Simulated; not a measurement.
The elements of this relaxed crystal are hidden behind letters.

```
lattice vectors (Å)
   2.9365    0.0000    0.0000
   0.0000    2.9365    0.0000
   0.0000    0.0000    2.9365
fractional positions
X 0.5000 0.5000 0.5000
Z 0.0000 0.0000 0.0000
```

Theory: DFT PBE, scalar-relativistic, plane waves, PAW. Settings of the last relaxation (2-atom cell): 420 eV, 18×18×18 k points, Gaussian smearing of 0.10 eV, no spin polarisation.

```
Space group                                 : Pm-3m (No. 221)
Conventional cell                           : a = 2.937 Å
Volume per atom                             : 12.66 Å³
Density                                     : 8.47 g/cm³
Energy over the elements                    : −0.63 eV/atom
Gap on the 18×18×18 mesh of the 2-atom cell : 0 eV (a metal)
```

Energies are uncorrected and count from the elements' standard states at the same level.

Question: X is a p-block element of period 3 and Z is a d-block element of period 5. Which elements are they?

Answer: X = Si, Z = Ru, so the formula is SiRu, here in the caesium chloride type. Density times volume gives a mean mass of 8.47 × 12.66/1.6605 = 64.6 u per atom, and this set has 64.6 u. Si has 8 Ru at 2.54 Å and 6 Si at 2.94 Å; Ru is surrounded by 8 Si at 2.54 Å and 6 Ru at 2.94 Å. Other sets within the hints have nearly the same mass, so mass alone doesn't settle it; this one was computed.

Symmetry constrained the relaxation, so the result can be a saddle point.

Wall-clock times with 2 atoms in the input, where recorded: PBE single point (2 runs), 0.49 to 1.3 s each; PBE cell relaxation (2 runs), 1.9 to 12 s each. They ran on one thread of Intel Xeon Platinum 8488C (Sapphire Rapids). Launch command: `dft run input.yaml --threads 1 --pin off --max-ram 2560MiB --backend cpu --events-out ev --progress --plain --runs-dir out`. Each time covers all that its run computed. The hosts were shared, and the program was a development build.
